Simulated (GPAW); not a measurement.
The system is Pr.

```xyz
2
Lattice="3.6690 0.0000 0.0000 -1.8345 3.1774 0.0000 0.0000 0.0000 5.9200" Properties=species:S:1:pos:R:3 pbc="T T T"
Pr    1.8345    1.0591    4.4400
Pr    0.0000    2.1183    1.4800
```

This isn't the form of Pr at room conditions, which is double hcp.

```yaml
Program: GPAW 26.7.0
Task: relaxation of cell and atoms
Functional: PBE
Potentials_or_basis: GPAW PAW data sets (gpaw-data 1.2.1)
Cutoff: 800 eV
Basis: pw
k_mesh: 5 × 5 × 3
Occupations: fermi-dirac, width 0.05 eV
Spin: collinear spin, ferromagnetic start
Starting_moments: "[2.0, 2.0] μB"
```

At the start: pressure -1.9 GPa; volume 34.51 Å³/atom.

**Question.** How do energy, volume and symmetry change on relaxing?

**Answer.** Over 18 steps the energy falls by 23.9 meV/atom and the volume is 31.43 Å³/atom (-8.9 %); space group P6_3/mmc (No. 194, to 0.05 Å); moment 5.67 μB per cell.

Step by step:
```
step  energy change (eV)  largest force (eV/Å)  pressure (GPa)  volume (Å³)
   1              0.0000                0.0000           -1.87        69.02
   2             -0.0055                0.0000           -1.76        68.60
   3             -0.0151                0.0000           -1.53        67.80
   4             -0.0266                0.0000           -1.21        66.69
   5             -0.0373                0.0000           -0.79        65.35
   6             -0.0447                0.0000           -0.32        63.88
   7             -0.0476                0.0000            0.16        62.39
   8             -0.0476                0.0000            0.15        62.40
   9             -0.0476                0.0000            0.15        62.42
  10             -0.0476                0.0000            0.14        62.44
  11             -0.0476                0.0000            0.13        62.46
  12             -0.0476                0.0000            0.12        62.50
  13             -0.0477                0.0000            0.11        62.54
  14             -0.0477                0.0000            0.10        62.58
  15             -0.0477                0.0000            0.08        62.63
  16             -0.0477                0.0000            0.06        62.70
  17             -0.0477                0.0000            0.04        62.77
  18             -0.0477                0.0000            0.01        62.85
```

Final structure:
```
Pr
1.0
     3.53646    0.00000    0.00000
    -1.76823    3.06266    0.00000
     0.00000    0.00000    5.80322
Pr
2
Direct
  0.66667 0.33333 0.75000
  0.33333 0.66667 0.25000
```

Caveat: the k mesh is coarse (spacing up to 0.40 Å⁻¹), so the values aren't converged; one-centre terms of the f shell are cut off; the magnetic or orbital state may not be the lowest; each step starts from the last one's moments, so a moment once lost doesn't come back; the real-space grid changes only in steps as the cell moves.

Timing: the PBE cell relaxation behind this (2 atoms in its input) took 23 min on one thread of Arm Neoverse V1. The host was shared, so the time is rough.
